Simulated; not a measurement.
# BaMn2P2 (I4/mmm): which magnetic order lies lowest, part 2 of 4

Which of a few magnetic orders of BaMn2P2 (I4/mmm) is lowest at one geometry?

DFT PBE, scalar-relativistic, plane waves, PAW. Earlier steps stand in the parts before.

## (3) Ferromagnetic, larger cell

input.yaml reads:

```yaml
crystal:
  lattice:
    - [3.8015748484, 0.0, 0.0]
    - [0.0, 3.8015748484, 0.0]
    - [0.0, 0.0, 12.8428516494]
  atoms:
    - { symbol: Ba, position: [0.0, 0.0, 0.0] }
    - { symbol: Mn, position: [0.0, 0.5, 0.25], spin: 3.5 }
    - { symbol: Mn, position: [0.5, 0.0, 0.25], spin: 3.5 }
    - { symbol: P, position: [0.0, 0.0, 0.3476484769] }
    - { symbol: P, position: [0.0, 0.0, 0.6523515231] }
    - { symbol: Ba, position: [0.5, 0.5, 0.5] }
    - { symbol: Mn, position: [0.5, 1.0, 0.75], spin: 3.5 }
    - { symbol: Mn, position: [1.0, 0.5, 0.75], spin: 3.5 }
    - { symbol: P, position: [0.5, 0.5, 0.8476484769] }
    - { symbol: P, position: [0.5, 0.5, 1.1523515231] }
basis:
  ecutwfc: 300
  ecutrho_ratio: 4
kpoints:
  mp_grid: { grid: [4, 4, 1] }
hamiltonian:
  xc: pbe
scf:
  occupations: { method: gaussian, width: 0.05 }
  lower_state_search: "off"
output:
  forces: true
  stress: true
  eigenvalues: true
  populations: true
magnetization:
  spin_polarized: true
```

Command:

```console
> dft run input.yaml --threads 2 --pin off --max-ram 5120MiB --backend cpu --events-out ev --progress --plain --runs-dir out
```

The program printed:

```text
Warning: basis.ecutwfc = 300 eV is below the records' recommended 420 eV, and the density's cutoff is lower with it unless basis.ecutrho_ratio is high enough to keep the records' density cutoff: compare with a run at a higher cutoff
Warning: basis.ecutrho_ratio = 4 (ecutrho = 1200 eV) is below the records' recommended 1680 eV
Warning: RAYON_NUM_THREADS=2 ignored (pool sized by the plan → 2); use --threads N
Engine: dft, x86_64-unknown-linux-gnu
Pseudopotentials: kind: paw
Pseudopotential: Ba, paw, valence charge 10, recommended cutoff 420 eV (normal), Ba.paw
Pseudopotential: Mn, paw, valence charge 15, recommended cutoff 420 eV (normal), Mn.paw
Pseudopotential: P, paw, valence charge 5, recommended cutoff 420 eV (normal), P.paw
Functional definition: PBE
  parameter kappa = 0.804
  parameter beta = 0.06672455060314922
  exchange = pbe_x(kappa = kappa, mu = beta*pi^2/3)
  correlation = pbe_c(beta = beta)
Crystal: 10 atoms, lattice volume = 185.605 Å³
Basis set: ecut = 300 eV, 2197 PW (Γ), exchange–correlation on 48×48×150 points (8 copies of the dense FFT grid, shifted against one another)
Bands: 69, of which v1, the nominal top of the filled ones, is band 50 counted from 1 (49 counted from 0)
Symmetry: 32 space group operations
Space group: I4/mmm (ITA 139), of the structure as read, at distance tolerance 5.7e-5 Å
Magnetic group: BNS 139.531 (UNI 1191), of the structure as read, at distance tolerance 5.7e-5 Å
k-points: 6 of 16
Non-local potential: Ba, projectors of the file, l = 0: 3, l = 1: 2, l = 2: 2, l = 3: 2
Non-local potential: Mn, projectors of the file, l = 0: 3, l = 1: 2, l = 2: 3, l = 3: 1
Non-local potential: P, projectors of the file, l = 0: 2, l = 1: 2, l = 2: 2
PAW form: soft (Blöchl's): semilocal exchange-correlation on the pseudo side does not see the compensation charge
PAW one-centre angular grid: Ba, 194 points (default); XC on 64 Gauss nodes
PAW one-centre angular grid: Mn, 590 points (default); XC on 64 Gauss nodes
PAW one-centre angular grid: P, 110 points (default); XC on 64 Gauss nodes
Initial density: superposition of atomic densities (chi_scale 0.1, normalization cell, long waves kept (reshape's long-wave potential 0.04 eV rms))
Starting moments: Σ|m| = 14 μB on 4 of 10 sites
Initial wavefunctions: pseudopotential atomic-orbital guess
Functional: x = pbe(κ = 0.804, μ = 0.2195149727645171), c = pbe(β = 0.06672455060314922)
SCF iter   1: F=—  HF=-30523.336517 eV  |F-HF|=—  |Δ(HF+E_count)|=         —  Δρ=5.74e-2 (↑5.74e-2 ↓2.74e-2)  dr2=5.27e0  dr2_m=2.66e0  M=10.250 μB ∫|m|=11.201 μB  β_m=0.30  ethr=3.10e-3  ⟨swp⟩=9.4  Hψ=3952  notcnv=0  defer=1
preconditioner: auto → Kerker (q_TF=auto, 2.461 Å⁻¹)  [metal: Δε(μ)=0.034 eV  Ē_g=8.499 eV  σ=0.050 eV  W_gap=0.37  n_scr=50 (ndim 8)  ℏωp=21.8 eV  f_vac=0.000  D(μ)=10.77/eV (n_scr^D=92)]
spin=Collinear: Kerker preconditioning applied to the charge; magnetization (m = ρ↑ − ρ↓) channel mixes plain (no charge-response kernel on spin).
SCF iter   2: F=—  HF=-30522.945220 eV  |F-HF|=—  |Δ(HF+E_count)|=   3.91e-1  Δρ=4.27e-2 (↑2.99e-2 ↓4.27e-2)  dr2=1.21e0  dr2_m=2.05e0  M=10.319 μB ∫|m|=11.399 μB  β_m=0.30  ethr=3.10e-3  ⟨swp⟩=2.5  Hψ=1245  notcnv=0  defer=89
Mixer restart at iter 2: flushing history
spin-set hold released at iteration 2 (the charge has settled, or the pull on large starting moments outlasts its swing): the magnetisation degrees of freedom join the quasi-Newton model from the next iteration; the mixer history was flushed
SCF iter   3: F=—  HF=-30523.171947 eV  |F-HF|=—  |Δ(HF+E_count)|=   2.27e-1  Δρ=3.37e-2 (↑3.33e-2 ↓3.37e-2)  dr2=6.44e-1  dr2_m=1.81e0  M=9.743 μB ∫|m|=10.854 μB  β_m=0.65  ethr=1.21e-3  ⟨swp⟩=2.0  Hψ=875  notcnv=0  defer=90
SCF iter   4: F=—  HF=-30524.029662 eV  |F-HF|=—  |Δ(HF+E_count)|=   8.58e-1  Δρ=4.18e-2 (↑1.03e-2 ↓4.18e-2)  dr2=2.88e0  dr2_m=1.04e0  M=7.322 μB ∫|m|=8.863 μB  β_m=0.19  ethr=6.44e-4  ⟨swp⟩=3.2  Hψ=1459  notcnv=0  defer=90
SCF iter   5: F=—  HF=-30524.006686 eV  |F-HF|=—  |Δ(HF+E_count)|=   2.30e-2  Δρ=1.83e-2 (↑1.38e-2 ↓1.83e-2)  dr2=1.98e-1  dr2_m=4.24e-1  M=7.018 μB ∫|m|=8.388 μB  β_m=0.62  ethr=6.44e-4  ⟨swp⟩=2.7  Hψ=1301  notcnv=0  defer=94
SCF iter   6: F=—  HF=-30524.186157 eV  |F-HF|=—  |Δ(HF+E_count)|=   1.79e-1  Δρ=1.44e-2 (↑9.26e-3 ↓1.44e-2)  dr2=1.39e-1  dr2_m=2.30e-1  M=5.645 μB ∫|m|=7.428 μB  β_m=0.81  ethr=1.98e-4  ⟨swp⟩=2.5  Hψ=1171  notcnv=0  defer=98
SCF iter   7: F=—  HF=-30524.228014 eV  |F-HF|=—  |Δ(HF+E_count)|=   4.19e-2  Δρ=1.07e-2 (↑6.84e-3 ↓1.07e-2)  dr2=1.07e-1  dr2_m=1.13e-1  M=5.143 μB ∫|m|=6.409 μB  β_m=0.78  ethr=1.39e-4  ⟨swp⟩=2.7  Hψ=1307  notcnv=0  defer=98
SCF iter   8: F=—  HF=-30524.259352 eV  |F-HF|=—  |Δ(HF+E_count)|=   3.13e-2  Δρ=1.92e-3 (↑7.71e-4 ↓1.92e-3)  dr2=7.33e-3  dr2_m=2.39e-3  M=5.264 μB ∫|m|=6.656 μB  β_m=0.82  ethr=1.07e-4  ⟨swp⟩=2.2  Hψ=1212  notcnv=0  defer=98
SCF iter   9: F=—  HF=-30524.259818 eV  |F-HF|=—  |Δ(HF+E_count)|=   4.65e-4  Δρ=1.16e-3 (↑9.65e-4 ↓1.16e-3)  dr2=5.22e-4  dr2_m=1.75e-3  M=5.292 μB ∫|m|=6.711 μB  β_m=0.91  ethr=7.33e-6  ⟨swp⟩=2.1  Hψ=980  notcnv=0  defer=98
SCF iter  10: F=—  HF=-30524.260371 eV  |F-HF|=—  |Δ(HF+E_count)|=   5.53e-4  Δρ=6.03e-4 (↑3.96e-4 ↓6.03e-4)  dr2=2.25e-4  dr2_m=3.68e-4  M=5.278 μB ∫|m|=6.676 μB  β_m=0.95  ethr=5.22e-7  ⟨swp⟩=2.3  Hψ=1068  notcnv=0  defer=98
SCF iter  11: F=—  HF=-30524.260498 eV  |F-HF|=—  |Δ(HF+E_count)|=   1.27e-4  Δρ=2.41e-4 (↑2.41e-4 ↓2.23e-4)  dr2=3.32e-5  dr2_m=7.76e-5  M=5.272 μB ∫|m|=6.657 μB  β_m=0.98  ethr=2.25e-7  ⟨swp⟩=2.1  Hψ=989  notcnv=0  defer=98
SCF iter  12: F=—  HF=-30524.260536 eV  |F-HF|=—  |Δ(HF+E_count)|=   3.83e-5  Δρ=7.42e-5 (↑2.78e-5 ↓7.42e-5)  dr2=9.75e-6  dr2_m=2.17e-6  M=5.268 μB ∫|m|=6.646 μB  β_m=0.99  ethr=3.32e-8  ⟨swp⟩=2.0  Hψ=1208  notcnv=0  defer=98
SCF iter  13: F=—  HF=-30524.260536 eV  |F-HF|=—  |Δ(HF+E_count)|=   1.92e-7  Δρ=1.83e-5 (↑4.13e-6 ↓1.83e-5)  dr2=5.34e-7  dr2_m=1.47e-7  M=5.267 μB ∫|m|=6.645 μB  β_m=0.99  ethr=9.75e-9  ⟨swp⟩=2.2  Hψ=1019  notcnv=0  defer=98
SCF iter  14: F=—  HF=-30524.260537 eV  |F-HF|=—  |Δ(HF+E_count)|=   9.88e-8  Δρ=8.04e-6 (↑4.86e-6 ↓8.04e-6)  dr2=3.69e-7  dr2_m=6.49e-9  M=5.267 μB ∫|m|=6.644 μB  β_m=0.91  ethr=5.34e-10  ⟨swp⟩=2.1  Hψ=1142  notcnv=0  defer=98
SCF iter  15: F=-30524.260536 eV  HF=-30524.260537 eV  |F-HF|=6.70e-8  |Δ(HF+E_count)|=   2.29e-8  Δρ=2.87e-6 (↑2.73e-6 ↓2.87e-6)  dr2=7.13e-8  dr2_m=9.33e-11  M=5.267 μB ∫|m|=6.644 μB  ethr=1.00e-10  ⟨swp⟩=12.1  Hψ=4568  notcnv=0
SCF 1 converged in 15 iterations: F = -30524.260536 eV  dr2 = 7.13e-8
SCF converged after 15 iterations
Magnetization: 5.2667 μB (52.6334 up, 47.3666 down)
Absolute magnetization: 6.6458 μB (∫|ρ↑−ρ↓|, with the PAW one-centre terms)
Spin contamination: 0.2375 ħ² per cell (⟨S²⟩ above its minimum at these occupations)
Per-site moments (μB) at R_I (Å): [(-0.0429342058389264, 1.3714851979558484), (1.3734371473991376, 0.939352420964486), (1.3734371473991374, 0.939352420964486), (-0.06477143321499294, 0.9393524209644865), (-0.06477143321499271, 0.9393524209644862), (-0.04293420583892642, 1.3714851979558484), (1.373437147399138, 0.9393524209644862), (1.3734371473991376, 0.9393524209644862), (-0.06477143321499308, 0.9393524209644866), (-0.06477143321499272, 0.939352420964486)]
Free energy (F): -30524.260536 eV
Harris-Foulkes:  -30524.260537 eV  (|F-HF|=6.70e-8)
Internal energy: -30524.257886 eV  (E = F + TS)
E sigma→0 (E₀):  -30524.259211 eV
Entropy (-TS):   -0.002650 eV (-0.265 meV/atom)
Fermi energy:    12.041582 eV
--- Per-component energies (eV) ---
  E_band       = -1039.468527
  E_kinetic    = 1865.906762
  E_local      = -13051.276535  (includes V_loc(G=0)·N_el)
  E_nonlocal   = 1220.624210
  E_hartree    = 5677.704857
  E_xc         = -1047.893359
  E_vxc        = -1111.380172  (∫ρ·V_xc dr)
  E_paw        = -17938.895069  (= ΣΔE_a)
  E_vpaw       = -1318.790329  (= ΣTr[D̂ρ^β])
  E_aug_tail   = -0.000015  (compensation charges beyond the density's cutoff)
  E_ewald      = -7250.428738
  E_smearing   = -0.002650  (= −TS)
  E_closure    = 0.000000  (closes the sum)
  Σ components = -30524.260536   (vs F -30524.260536, Δ=0.00e0)
--- Forces (eV/Å), atoms counted from 1 ---
  atom   1  Ba     0.00000000    -0.00000000     0.00000000
  atom   2  Mn     0.00000000     0.00000000     0.00000000
  atom   3  Mn    -0.00000000     0.00000000    -0.00000000
  atom   4  P     -0.00000000     0.00000000    -0.16485717
  atom   5  P     -0.00000000     0.00000000     0.16485717
  atom   6  Ba     0.00000000    -0.00000000     0.00000000
  atom   7  Mn     0.00000000     0.00000000     0.00000000
  atom   8  Mn    -0.00000000     0.00000000    -0.00000000
  atom   9  P     -0.00000000    -0.00000000    -0.16485717
  atom  10  P     -0.00000000    -0.00000000     0.16485717
  max |Σ_I F_I| component: 2.78e-17 eV/Å
--- Stress (GPa, compression-positive) ---
       -0.479522       0.000000      -0.000000
        0.000000      -0.479522       0.000000
       -0.000000       0.000000      -0.350779
  P = ⅓ Tr σ = -0.4366 GPa (-4.366 kbar)
--- Band table (eV; the first three rows and the last of 12) ---
  k-point 0 ↑: bands = ["-67.7682", "-67.7682", "-67.7299", "-67.7299", "-36.6398", "-36.6398", "-36.6394", "-36.6394", "-36.4778", "-36.4778", "-36.4774", "-36.4774", "-36.4155", "-36.4139", "-36.3743", "-36.3725", "-15.7876", "-15.7870", "-1.6287", "-1.3706", "-0.6472", "-0.6472", "-0.6459", "-0.6459", "0.1095", "0.9998", "1.4653", "2.1409", "6.8001", "6.9903", "7.8093", "7.8362", "8.0534", "8.0534", "8.1784", "8.1784", "9.2045", "9.2046", "9.2628", "9.2628", "9.4070", "9.4070", "10.7763", "10.8207", "11.0529", "11.1307", "11.5605", "11.5681", "11.9066", "11.9066", "12.0541", "12.1263", "12.1263", "12.5449", "12.8974", "12.9035", "13.2053", "14.0657", "14.3436", "14.3436", "14.7455", "14.7455", "15.6178", "15.8819", "15.9784", "16.3392", "16.7915", "17.3414", "17.3414"]
[... 3 lines left out ...]
--- Löwdin populations: 10 sites ---
  site symbol       q [e]    m [muB]
     0     Ba      8.3727    -0.0188
     1     Mn     14.6944     1.5152
     2     Mn     14.6944     1.5152
     3      P      5.6270    -0.1360
     4      P      5.6270    -0.1360
     5     Ba      8.3727    -0.0188
     6     Mn     14.6944     1.5152
     7     Mn     14.6944     1.5152
     8      P      5.6270    -0.1360
     9      P      5.6270    -0.1360
  spilling = 0.019690 (of n_electrons = 100.000000)
```

It took 2.7 s on 2 threads of Intel Xeon 6975P-C (Granite Rapids), shared host; peak memory 0.53 GiB.

This gives: volume 18.560 Å³/atom, pressure -0.44 GPa, no gap, moments in the atoms' spheres Mn 1.37; P -0.06 μB.

(Continued in part 3 of 4.)
